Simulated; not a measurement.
A plane-wave DFT run (scalar-relativistic PAW potentials unless the input names others): input and command.

```yaml
crystal:
  lattice:
    - [-1.5768518053, 1.5768518053, 1.7345369858]
    - [1.5768518053, -1.5768518053, 1.7345369858]
    - [1.5768518053, 1.5768518053, -1.7345369858]
  atoms:
    - { symbol: Ti, position: [0.0, 0.0, 0.0] }
basis:
  ecutwfc: 420
kpoints:
  mp_grid: { grid: [28, 28, 28] }
hamiltonian:
  xc: pbe
scf:
  occupations: { method: gaussian, width: 0.15 }
  max_iter: 100
output:
  forces: true
  eigenvalues: true
  stress: true
total_charge: -4
```

```bash
dft run input.yaml --threads 1 --pin off --max-ram 2560MiB --backend cpu --events-out ev --progress --plain --runs-dir out
```

Abridged log:
```
Basis set: ecut = 420 eV, 337 PW (Γ), exchange–correlation on 40×40×40 points (8 copies of the dense FFT grid, shifted against one another)
Bands: 12, of which v1, the nominal top of the filled ones, is band 8 counted from 1 (7 counted from 0)
Symmetry: 16 space group operations
k-points: 1639 of 21952
SCF iter   1: F=—  HF=-2493.747283 eV  |F-HF|=—  |Δ(HF+E_count)|=         —  Δρ=9.33e-1  dr2=1.39e2  ethr=1.77e-3  ⟨swp⟩=4.0  Hψ=89686  notcnv=0
SCF iter   2: F=—  HF=-2444.590432 eV  |F-HF|=—  |Δ(HF+E_count)|=    4.92e1  Δρ=3.58e-1  dr2=2.30e1  ethr=1.77e-3  ⟨swp⟩=5.6  Hψ=84158  notcnv=0  defer=134
SCF iter   3: F=—  HF=-2439.654336 eV  |F-HF|=—  |Δ(HF+E_count)|=    4.94e0  Δρ=1.37e-1  dr2=2.93e0  ethr=1.77e-3  ⟨swp⟩=6.1  Hψ=82501  notcnv=0  defer=126
SCF iter   4: F=—  HF=-2439.411184 eV  |F-HF|=—  |Δ(HF+E_count)|=   2.43e-1  Δρ=2.68e-2  dr2=1.15e-1  ethr=1.77e-3  ⟨swp⟩=4.2  Hψ=63667  notcnv=0  defer=54
SCF iter   5: F=—  HF=-2439.415860 eV  |F-HF|=—  |Δ(HF+E_count)|=   4.68e-3  Δρ=3.61e-3  dr2=1.59e-3  ethr=7.19e-4  ⟨swp⟩=2.8  Hψ=42584  notcnv=0  defer=41
SCF iter   6: F=—  HF=-2439.420270 eV  |F-HF|=—  |Δ(HF+E_count)|=   4.41e-3  Δρ=2.16e-3  dr2=6.83e-4  ethr=9.94e-6  ⟨swp⟩=2.4  Hψ=32113  notcnv=0  defer=38
SCF iter   7: F=—  HF=-2439.420670 eV  |F-HF|=—  |Δ(HF+E_count)|=   4.00e-4  Δρ=5.61e-4  dr2=4.89e-5  ethr=4.27e-6  ⟨swp⟩=2.8  Hψ=31420  notcnv=0  defer=39
SCF iter   8: F=—  HF=-2439.420672 eV  |F-HF|=—  |Δ(HF+E_count)|=   2.72e-6  Δρ=4.29e-5  dr2=2.71e-7  ethr=3.06e-7  ⟨swp⟩=2.1  Hψ=29867  notcnv=0  defer=38
SCF iter   9: F=-2439.420672 eV  HF=-2439.420672 eV  |F-HF|=3.32e-11  |Δ(HF+E_count)|=   1.90e-8  Δρ=1.67e-6  dr2=1.15e-10  ethr=6.25e-10  ⟨swp⟩=6.2  Hψ=110961  notcnv=0
SCF 1 converged in 9 iterations: F = -2439.420672 eV  dr2 = 1.15e-10
SCF converged after 9 iterations
Free energy (F): -2439.420672 eV
Harris-Foulkes:  -2439.420672 eV  (|F-HF|=3.32e-11)
Internal energy: -2439.406290 eV  (E = F + TS)
E sigma→0 (E₀):  -2439.413481 eV
Entropy (-TS):   -0.014383 eV (-14.383 meV/atom)
Fermi energy:    17.393223 eV
--- Forces (eV/Å), atoms counted from 1 ---
  atom   1  Ti     0.00000000     0.00000000     0.00000000
--- Stress (GPa, compression-positive) ---
     -241.315722       0.000000       0.000000
        0.000000    -241.315722       0.000000
        0.000000       0.000000    -194.626033
  P = ⅓ Tr σ = -225.7525 GPa (-2257.525 kbar)
```

Task: What should be changed?

Result: The fault is a net charge on a solid that should be neutral, 4 electrons a cell too many, offset by a uniform background, so that energy and pressure hang on that convention (total_charge: not typed → -4, the first being the value of the sound run). Setting it back cures it. The run converged all the same, with a total energy on another zero, pressure -225.75 GPa (with the neutralising background of the charged cell), largest force 0.000 eV/Å, no gap on the mesh, so convergence alone doesn't show that an input is right. A reference run from the same start on usual settings converged with pressure 0.31 GPa, largest force 0.000 eV/Å, no gap on the mesh.

It took 19 s on 1 thread of AMD EPYC 7R13 Processor (Zen 3), with other jobs on the host, peak memory 0.64 GiB.